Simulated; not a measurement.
Input, command and steps of a relaxation.

```yaml
crystal:
  lattice:
    - [3.2774861917, 0.0, 0.0]
    - [-1.6387430958, 2.8383863025, 0.0]
    - [0.0, 0.0, 10.7534981139]
  atoms:
    - { symbol: In, position: [0.0, 0.0, 0.9981797122] }
    - { symbol: Ga, position: [0.6666666667, 0.3333333333, 0.2594853146] }
    - { symbol: Ga, position: [0.6666666667, 0.3333333333, 0.7377092302] }
    - { symbol: Ga, position: [0.0, 0.0, 0.4984600073] }
    - { symbol: "N", position: [0.6666666667, 0.3333333333, 0.0800988604] }
    - { symbol: "N", position: [0.6666666667, 0.3333333333, 0.5559748536] }
    - { symbol: "N", position: [0.0, 0.0, 0.3167826183] }
    - { symbol: "N", position: [0.0, 0.0, 0.7951104033] }
basis:
  ecutwfc: 500
kpoints:
  mp_grid: { grid: [12, 12, 4] }
hamiltonian:
  xc: r2scan
scf:
  occupations: { method: gaussian, width: 0.02 }
output:
  forces: true
  stress: true
  eigenvalues: true
relax:
  adjacent_minimum: "off"
  f_tol: 0.008
  max_steps: 50
  cell: { stress_tol: 0.08, p_target: -1.0 }
```

```bash
dft run input.yaml --threads 2 --pin off --max-ram 5120MiB --backend cpu --events-out ev --progress --plain --runs-dir out
```

Theory: DFT r2SCAN, scalar-relativistic, plane waves, PAW.

Of 4 frames 3 are shown, positions in Å and forces in eV/Å; the SCF threshold varies from step to step. Steps run on the plane waves of an earlier cell, with a Pulay correction in the pressure. The basis is chosen afresh for the last frame, the zero of the energies, and at times for earlier ones too; energy and pressure step there, also at an unchanged geometry. The relaxation lowers the enthalpy F + PV at the target pressure, so the free energy itself can rise.

```xyz
8
Lattice="3.2775 0.0000 0.0000 -1.6387 2.8384 0.0000 0.0000 0.0000 10.7535" Properties=species:S:1:pos:R:3:forces:R:3 pbc="T T T" step=1 free_energy_over_end_meV_per_atom=0.43 pressure_GPa=-1.71
In    0.0000    0.0000   10.7339    0.0000    0.0000    0.0483
Ga    1.6387    0.9461    2.7904    0.0000    0.0000   -0.0179
Ga    1.6387    0.9461    7.9330    0.0000    0.0000   -0.0153
Ga    0.0000    0.0000    5.3602    0.0000    0.0000   -0.0131
N     1.6387    0.9461    0.8613    0.0000    0.0000   -0.0285
N     1.6387    0.9461    5.9787    0.0000    0.0000    0.0125
N     0.0000    0.0000    3.4065    0.0000    0.0000    0.0145
N     0.0000    0.0000    8.5502    0.0000    0.0000   -0.0005
8
Lattice="3.2746 0.0000 0.0000 -1.6373 2.8359 0.0000 0.0000 0.0000 10.7397" Properties=species:S:1:pos:R:3:forces:R:3 pbc="T T T" step=2 free_energy_over_end_meV_per_atom=0.07 pressure_GPa=-1.17
In    0.0000    0.0000   10.7216    0.0000    0.0000    0.0012
Ga    1.6373    0.9453    2.7854    0.0000    0.0000   -0.0018
Ga    1.6373    0.9453    7.9238    0.0000    0.0000   -0.0079
Ga    0.0000    0.0000    5.3532    0.0000    0.0000   -0.0042
N     1.6373    0.9453    0.8582    0.0000    0.0000    0.0192
N     1.6373    0.9453    5.9713    0.0000    0.0000    0.0042
N     0.0000    0.0000    3.4013    0.0000    0.0000    0.0051
N     0.0000    0.0000    8.5409    0.0000    0.0000   -0.0158
8
Lattice="3.2734 0.0000 0.0000 -1.6367 2.8349 0.0000 0.0000 0.0000 10.7368" Properties=species:S:1:pos:R:3:forces:R:3 pbc="T T T" step=4 free_energy_over_end_meV_per_atom=0.00 pressure_GPa=-1.00
In    0.0000    0.0000   10.7186    0.0000    0.0000   -0.0014
Ga    1.6367    0.9450    2.7857    0.0000    0.0000   -0.0053
Ga    1.6367    0.9450    7.9205    0.0000    0.0000    0.0027
Ga    0.0000    0.0000    5.3517    0.0000    0.0000   -0.0031
N     1.6367    0.9450    0.8593    0.0000    0.0000    0.0034
N     1.6367    0.9450    5.9692    0.0000    0.0000    0.0030
N     0.0000    0.0000    3.4010    0.0000    0.0000    0.0021
N     0.0000    0.0000    8.5373    0.0000    0.0000   -0.0014
```

Time: 2.1 min on 2 threads of AMD EPYC 7R43 64-Core Processor (Zen 3), on a shared host, peak memory 0.77 GiB.